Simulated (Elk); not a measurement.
## Bands of ErAs

```xyz
2
Lattice="0.0000 2.8660 2.8660 2.8660 0.0000 2.8660 2.8660 2.8660 0.0000" Properties=species:S:1:pos:R:3 pbc="T T T"
Er    0.0000    0.0000    0.0000
As    2.8660    2.8660    2.8660
```

Atom numbers follow the list: Er1, As2.

The geometry is COD entry 9008627, unchecked; take it as a test cell.

Where the f shell is localised, expect the real compound to differ from this run without U.

Runs of this kind can end on a higher state of the open shell or of the magnetic order, so this needn't be the ground state of the method.

No spin–orbit coupling, which matters for the heavy atoms here.

All numbers below come from DFT, PBE, all-electron APW+lo, Dirac cores, scalar-relativistic bands in Elk 11.2.3 with local patches.

The runs use a Γ-centred 10×10×10 k mesh, Fermi–Dirac smearing of 0.0544 eV, R·Kmax = 8 on the mean sphere radius, lmax = 10, spin-polarised from start moments Er1 up, ending with a cell moment of 2.75 μB; no run of a second program bears this one out, and levels, gaps and moments can depend on Elk's basis and start.

Points in fractions of the reciprocal vectors of this cell: Γ (0, 0, 0), X (0.5, 0, 0.5), U (0.625, 0.25, 0.625), K (0.375, 0.375, 0.75), L (0.5, 0.5, 0.5), W (0.5, 0.25, 0.75). The path joins them by straight lines in the order Γ–X–U–K–Γ–L–W–X; legs that retrace an earlier one aren't tabulated. Energies are in eV from the Fermi level.

(1) Metal or insulator at this level of theory?

(2) Tabulate bands 13 to 19 of the spin-down channel, counted from the lowest band of the run, along the path.

Answers

(1) No gap opens: metallic or semimetallic.

(2) 
```tsv
k (1/Å)	point	band 13	band 14	band 15	band 16	band 17	band 18	band 19
0.00	Γ	-0.66	-0.52	-0.44	-0.39	0.35	1.64	1.65
0.10		-0.67	-0.53	-0.51	-0.39	0.35	1.23	1.47
0.21		-0.69	-0.65	-0.52	-0.41	0.35	0.64	1.19
0.31		-0.72	-0.66	-0.51	-0.44	0.29	0.35	0.95
0.42		-0.77	-0.66	-0.49	-0.45	0.14	0.35	0.77
0.52		-0.82	-0.67	-0.46	-0.44	0.07	0.35	0.65
0.63		-0.87	-0.68	-0.43	-0.42	0.03	0.35	0.57
0.73		-0.92	-0.69	-0.39	-0.38	0.00	0.35	0.53
0.84		-0.96	-0.70	-0.35	-0.34	-0.01	0.35	0.51
0.94		-0.98	-0.71	-0.32	-0.31	-0.02	0.37	0.49
1.04		-0.99	-0.71	-0.31	-0.30	-0.02	0.40	0.45
1.10	X	-0.99	-0.71	-0.31	-0.30	-0.02	0.41	0.43
1.14		-1.00	-0.71	-0.32	-0.30	-0.02	0.26	0.44
1.24		-1.01	-0.72	-0.47	-0.32	-0.02	0.02	0.42
1.34		-1.05	-0.72	-0.62	-0.35	-0.04	-0.01	0.30
1.44		-1.10	-0.73	-0.68	-0.40	-0.06	-0.02	0.17
1.48	U	-1.14	-0.73	-0.70	-0.43	-0.06	-0.02	0.13
1.54		-1.16	-0.73	-0.71	-0.44	-0.07	-0.02	0.11
1.64		-1.26	-0.73	-0.72	-0.49	-0.07	-0.02	0.07
1.74		-1.40	-0.73	-0.72	-0.53	-0.05	-0.02	0.05
1.85		-1.44	-0.77	-0.69	-0.53	-0.06	-0.02	0.04
1.95		-1.33	-0.77	-0.69	-0.50	-0.07	-0.01	0.04
2.05		-1.20	-0.76	-0.69	-0.45	-0.06	-0.02	0.06
2.15	K	-1.13	-0.76	-0.69	-0.40	-0.05	-0.01	0.10
2.26		-1.22	-0.77	-0.70	-0.46	-0.09	0.00	0.05
2.37		-1.28	-0.77	-0.71	-0.52	-0.09	0.00	0.04
2.47		-1.30	-0.75	-0.73	-0.56	-0.07	0.01	0.05
2.58		-1.27	-0.75	-0.72	-0.58	-0.04	0.01	0.07
2.68		-1.10	-0.74	-0.72	-0.60	0.01	0.04	0.11
2.79		-0.87	-0.73	-0.71	-0.60	0.08	0.12	0.20
2.89		-0.72	-0.70	-0.67	-0.59	0.16	0.27	0.34
3.00		-0.69	-0.67	-0.58	-0.54	0.31	0.37	0.61
3.11		-0.68	-0.62	-0.52	-0.46	0.35	0.71	0.99
3.21		-0.68	-0.54	-0.48	-0.41	0.35	1.27	1.42
3.32	Γ	-0.66	-0.52	-0.44	-0.39	0.35	1.64	1.65
3.42		-0.67	-0.56	-0.47	-0.41	0.35	1.31	1.45
3.52		-0.69	-0.67	-0.50	-0.44	0.34	0.77	1.08
3.62		-0.70	-0.69	-0.56	-0.50	0.27	0.45	0.71
3.72		-0.76	-0.70	-0.64	-0.57	0.12	0.39	0.42
3.82		-0.88	-0.72	-0.71	-0.61	0.03	0.21	0.26
3.92		-1.04	-0.75	-0.72	-0.63	-0.02	0.10	0.15
4.02		-1.19	-0.76	-0.73	-0.63	-0.05	0.03	0.08
4.12		-1.30	-0.77	-0.73	-0.63	-0.07	0.00	0.05
4.22		-1.36	-0.77	-0.73	-0.63	-0.09	-0.02	0.03
4.27	L	-1.37	-0.77	-0.73	-0.63	-0.09	-0.02	0.03
4.32		-1.36	-0.79	-0.71	-0.63	-0.09	-0.02	0.04
4.42		-1.35	-0.78	-0.71	-0.63	-0.09	-0.01	0.05
4.53		-1.32	-0.77	-0.70	-0.61	-0.08	-0.01	0.05
4.63		-1.31	-0.77	-0.70	-0.57	-0.07	-0.01	0.05
4.73		-1.34	-0.76	-0.70	-0.55	-0.07	-0.01	0.05
4.84		-1.43	-0.76	-0.70	-0.54	-0.06	-0.02	0.04
4.94		-1.61	-0.75	-0.70	-0.54	-0.05	-0.02	0.03
5.04	W	-1.82	-0.73	-0.71	-0.54	-0.05	-0.02	0.02
5.14		-1.64	-0.73	-0.71	-0.54	-0.07	-0.02	0.05
5.24		-1.43	-0.73	-0.67	-0.51	-0.05	-0.01	0.07
5.34		-1.22	-0.72	-0.59	-0.45	-0.04	0.00	0.14
5.44		-1.07	-0.72	-0.45	-0.36	-0.03	0.06	0.30
5.54		-1.00	-0.71	-0.32	-0.30	-0.02	0.27	0.44
5.59	X	-0.99	-0.71	-0.31	-0.30	-0.02	0.41	0.43
```

Time and hardware: the Elk run behind this (2 atoms in its input) needed 3.9 min of wall time on one thread of Intel Xeon 6975P-C (Granite Rapids). Command: `OMP_NUM_THREADS=1 elk`. The host was shared with other jobs, which can slow a run.
